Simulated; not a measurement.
# Ti2C: the cost of one run

Computed with an electronic-structure code (DFT PBE, scalar-relativistic, plane waves, PAW, unless a step's input says otherwise).

1 further run of the same task is left out (set aside as unsound or not needed).

### Step 1. The starting structure

Symmetry: R-3m, No. 166, trigonal system. The conventional cell has a = 3.084 Å, b = 3.084 Å, c = 14.482 Å, α = 90.00°, β = 90.00°, γ = 120.00°. Around Ti (site symmetry 3m) lie 3 C at 2.11 Å. C (site symmetry -3m) has 6 Ti at 2.11 Å as nearest neighbours.

As a file:

```cif
data_structure
_symmetry_space_group_name_H-M 'P 1'
_symmetry_Int_Tables_number 1
_cell_length_a 5.1451
_cell_length_b 5.1451
_cell_length_c 5.1451
_cell_angle_alpha 34.874
_cell_angle_beta 34.874
_cell_angle_gamma 34.874
_cell_volume 39.75
loop_
_atom_site_label
_atom_site_type_symbol
_atom_site_fract_x
_atom_site_fract_y
_atom_site_fract_z
_atom_site_occupancy
Ti1 Ti 0.24531 0.24531 0.24531 1
Ti2 Ti 0.75469 0.75469 0.75469 1
C1 C 0.50000 0.50000 0.50000 1
```

It goes back to an entry of the Materials Project, which need not be the stable form.

It is the result of an earlier relaxation at this level (volume 13.25 Å³/atom; gap on the mesh: none (metal)).

Bulk energy on matching settings, from an earlier run: -1750.7445 eV/atom.

### Step 2. Cutting the (001) slab

Planes are indexed in the bulk's conventional cell (R-3m (No. 166)), a = 3.084 Å, b = 3.084 Å, c = 14.482 Å, α = 90.00°, β = 90.00°, γ = 120.00°.

The slab is a (001) slab, 11.9 Å thick as cut, with 15 Å of vacuum; its outer planes are Ti (top) and Ti (bottom).

The slab as cut. Layers, bottom to top:

```csv
plane,atoms per cell,height over the lowest (Å)
1,Ti,0.00
2,C,1.14
3,Ti,2.28
4,Ti,4.83
5,C,5.97
6,Ti,7.11
7,Ti,9.65
8,C,10.79
9,Ti,11.93
```

### Step 3. Single point on the unrelaxed (001) slab

The cell repeats along c, and a dipole correction in the vacuum removes the field between the copies.

Contents of input.yaml:

```yaml
crystal:
  lattice:
    - [3.083514435, 0.0, 0.0]
    - [-1.5417572175, 2.6704018336, 0.0]
    - [0.0, 0.0, 26.9324291696]
  atoms:
    - { symbol: Ti, position: [0.3333333333, 0.6666666667, 0.2784746951] }
    - { symbol: C, position: [0.0, 0.0, 0.3207615447] }
    - { symbol: Ti, position: [0.6666666667, 0.3333333333, 0.3630483944] }
    - { symbol: Ti, position: [0.0, 0.0, 0.4577131503] }
    - { symbol: C, position: [0.6666666667, 0.3333333333, 0.5] }
    - { symbol: Ti, position: [0.3333333333, 0.6666666667, 0.5422868497] }
    - { symbol: Ti, position: [0.6666666667, 0.3333333333, 0.6369516056] }
    - { symbol: C, position: [0.3333333333, 0.6666666667, 0.6792384553] }
    - { symbol: Ti, position: [0.0, 0.0, 0.7215253049] }
basis:
  ecutwfc: 420
kpoints:
  mp_grid: { grid: [12, 12, 1] }
hamiltonian:
  xc: pbe
scf:
  occupations: { method: gaussian, width: 0.1 }
output:
  forces: true
  stress: true
  eigenvalues: true
  write_density: true
  write_potential: true
  elf: true
  volumetric_format: npy
efield:
  axis: 3
  dipole_correction: true
  ramp_width: 0.04
```

The run is started by

```bash
dft run input.yaml --threads 1 --pin off --max-ram 2560MiB --backend cpu --events-out ev --progress --plain --runs-dir out
```

What time and memory should one allow on 1 thread of Intel Xeon 6975P-C (Granite Rapids), shared host?

About 15 s, with a peak of 0.55 GiB.
